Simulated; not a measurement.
## Notes on YbMn2As2

```xyz
5
Lattice="2.1406 3.7077 0.0000 -2.1406 3.7077 0.0000 0.0000 0.0000 7.0551" Properties=species:S:1:pos:R:3 pbc="T T T"
As   -0.0002    2.4719    1.8343
As    0.0002    4.9434    5.2207
Mn   -0.0002    2.4719    4.3741
Mn    0.0002    4.9434    2.6809
Yb    0.0000    0.0000    0.0000
```

Level: PBE, no spin polarisation; 420 eV; 6×6×4 Γ-centred mesh; fermi-dirac occupations (width 0.1 eV); the program, fixed geometry.

Task: What is the formation energy?

Result: 0.00 eV an atom against the elements' usual phases (free molecules for gases, crystals otherwise, with no correction for O₂ or N₂), too near zero to call. Relaxing would lower it.

Task: What do density and ELF say about some of the short contacts?

Result: As–Mn at 2.54 Å: least valence density 0.38 e/Å³ and ELF 0.38 there. Mn–Mn at 3.00 Å: least valence density 0.19 e/Å³ and ELF 0.37 there. Yb–As at 3.08 Å: least valence density 0.16 e/Å³ and ELF 0.14 there. These are pseudo-fields; inside the PAW spheres they differ from the all-electron ones.

Task: What does the stress say?

Result: The pressure is -16.5 GPa (compression positive), so with the atoms held at these fractions the cell would first shrink; the forces are large, so a full relaxation may end otherwise.

Task: How is the charge shared?

Result: Bader charges in e: Yb +1.45, Mn +0.45, As -1.18. In the mean Yb gives up most and As takes most.

Task: Which atom feels the largest force, and which way?

Result: The largest is on As1 (and as large on other atoms): 1.55 eV/Å, components (0.00, 0.00, 1.55). It makes 0° with the line to a nearest neighbour, Mn3 at 2.54 Å, pointing towards it.

Task: Is there a gap?

Result: It is a metal, with about 11 states/eV a cell as the mean within 0.25 eV of the Fermi level, mostly Mn d (88 %).

Origin: a database entry at a rescaled volume. Caveats: no spin polarisation, so a magnetic state may lie lower; atoms or cell far from equilibrium; f levels without a U or exact exchange are poorly placed.

The run behind this (5 atoms in its input) took 65 s (wall time) on one thread (processor not recorded). The program was a development build.
